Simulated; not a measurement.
MgBr2:

```
CELL_PARAMETERS angstrom
3.81000 0.00000 0.00000
-1.90500 3.29956 0.00000
0.00000 0.00000 6.26000
ATOMIC_POSITIONS crystal
Br 0.66667 0.33333 0.75000
Br 0.33333 0.66667 0.25000
Mg 0.00000 0.00000 0.00000
```

Base run:

- Program: an electronic-structure code
- Functional: LDA
- Potentials or basis: built-in PAW
- Cutoff: 420 eV (not typed: the program's choice for these potentials)
- k mesh: 8 × 8 × 5
- Occupations: gaussian, width 0.05 eV
- Spin: no spin polarisation

Its results: band gap on the k mesh 3.93 eV, direct; pressure -2.6 GPa; largest force 0.493 eV/Å.

Question: The run is repeated on the same cell with these changes: functional from LDA to PBE. What comes out?

Answer: Band gap on the k mesh 4.27 eV, direct; pressure 0.8 GPa; largest force 0.344 eV/Å.

PBE binds less tightly than LDA, so the same cell stands under more pressure.

Caveats: odd divisions of the mesh miss points on the zone boundary, where band edges often lie, so the gap on the mesh can be too wide; the cell's inner coordinates are idealised or old, which leaves forces on the atoms; the PAW data sets come from PBE, with cores solved anew for the run's functional, which leaves a small shift of forces and pressure (some runs); this functional lacks dispersion, which binds the layers, so the pressure and a relaxed spacing across them are unreliable (some runs).

A k mesh can miss the band edges.

Wall time of the runs with 3 atoms in the input: LDA single point, 1.5 s; PBE single point, 2 s. They ran on 2 threads of Arm Neoverse V1. Launch command: `dft run input.yaml --threads 2 --pin off --max-ram 5632MiB --backend cpu --events-out ev --progress --plain --runs-dir out`. Each time covers all that its run computed. The hosts were shared, so the times are rough. The program was a development build.
